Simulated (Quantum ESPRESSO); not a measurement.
The system is PbO (Litharge).

```
Pb O
1.0
     3.99000    0.00000    0.00000
     0.00000    3.99000    0.00000
     0.00000    0.00000    5.01000
Pb O
2 2
Direct
  0.50000 0.00000 0.76000
  0.00000 0.50000 0.24000
  0.50000 0.50000 0.00000
  0.00000 0.00000 0.00000
```

* Program: Quantum ESPRESSO 7.5
* Task: relaxation of cell and atoms
* Functional: PBEsol
* Dispersion: D4
* Potentials or basis: GBRV 1.5 PBEsol
* Cutoff: 612 eV
* Density cutoff: 4898 eV
* k mesh: 6 × 6 × 5
* Occupations: fermi-dirac, width 0.05 eV
* Spin: no spin polarisation

At the start: pressure -2.4 GPa; volume 19.94 Å³/atom.

Task: How do energy, volume and symmetry change on relaxing?

Result: Over 11 steps the energy falls by 5.2 meV/atom and the volume is 18.94 Å³/atom (-5.0 %); space group P4/nmm (No. 129, to 0.05 Å).

The path:
```tsv
step	energy change (eV)	largest force (eV/Å)	pressure (GPa)	volume (Å³)
1	0.0000	0.3587	-2.41	79.76
2	-0.0063	0.2351	-1.90	79.50
3	-0.0132	0.0904	-0.50	78.77
4	-0.0135	0.0874	-0.47	78.70
5	-0.0166	0.0105	0.05	77.19
6	-0.0167	0.0022	0.04	77.13
7	-0.0173	0.0490	-0.02	76.82
8	-0.0183	0.0884	-0.11	76.39
9	-0.0194	0.1059	-0.11	75.70
10	-0.0202	0.0707	-0.10	75.65
11	-0.0206	0.0078	-0.02	75.74
```

Final structure:
```
Pb O
1.0
     3.97382    0.00000    0.00000
     0.00000    3.97382    0.00000
     0.00000    0.00000    4.79648
Pb O
2 2
Direct
  0.50000 0.00000 0.75407
  0.00000 0.50000 0.24593
  0.50000 0.50000 0.00000
  0.00000 0.00000 0.00000
```

Cost: the PBEsol+D4 cell relaxation behind this (4 atoms in its input) took 5.8 min on 2 MPI ranks of Arm Neoverse V2. The host was shared, so the time is rough.
